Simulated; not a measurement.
**Ge2Pt at several levels of theory**

Method: DFT PBE, scalar-relativistic, plane waves. The atoms stay where they are, in a cell that isn't relaxed at these levels; pressure is positive in compression. Spin–orbit coupling is left out, which matters for the gaps of heavy elements.

```
Ge Pt
1.0
     5.77900    0.00000    0.00000
     0.00000    6.19700    0.00000
     0.00000    0.00000    2.91400
Ge Pt
4 2
Cartesian
  0.9824 3.8731 0.0000
  4.7966 2.3239 0.0000
  1.9071 0.7746 1.4570
  3.8719 5.4224 1.4570
  0.0000 0.0000 0.0000
  2.8895 3.0985 1.4570
```

```
Γ-centred k-mesh : 6×6×12
occupation rule  : Gaussian smearing, 0.1 eV
spin treatment   : unpolarised
```

```json
{"set of potentials": "PAW (default set)", "cutoff (eV)": "420", "gap on mesh (eV)": "metal", "P (GPa)": "6.5", "largest force (eV/Å)": "0.350"}
{"set of potentials": "PAW (harder set)", "cutoff (eV)": "820", "gap on mesh (eV)": "metal", "P (GPa)": "6.5", "largest force (eV/Å)": "0.353"}
```

**Question.** What do the runs give for norm-conserving potentials?

**Answer.** They give:

| set of potentials | cutoff (eV) | gap on mesh (eV) | P (GPa) | largest force (eV/Å) |
| --- | --- | --- | --- | --- |
| norm-conserving potentials | 1143 | metal | 6.6 | 0.357 |

Cost: 3 timed runs behind this (PBE single point; inputs of 6 atoms) needed 36 s to 1.9 min of wall time each, on one thread of Arm Neoverse V2. Launch command: `dft run input.yaml --threads 1 --pin off --max-ram 2560MiB --backend cpu --events-out ev --progress --plain --runs-dir out`. The hosts were shared, so the times are rough. The program was a development build.
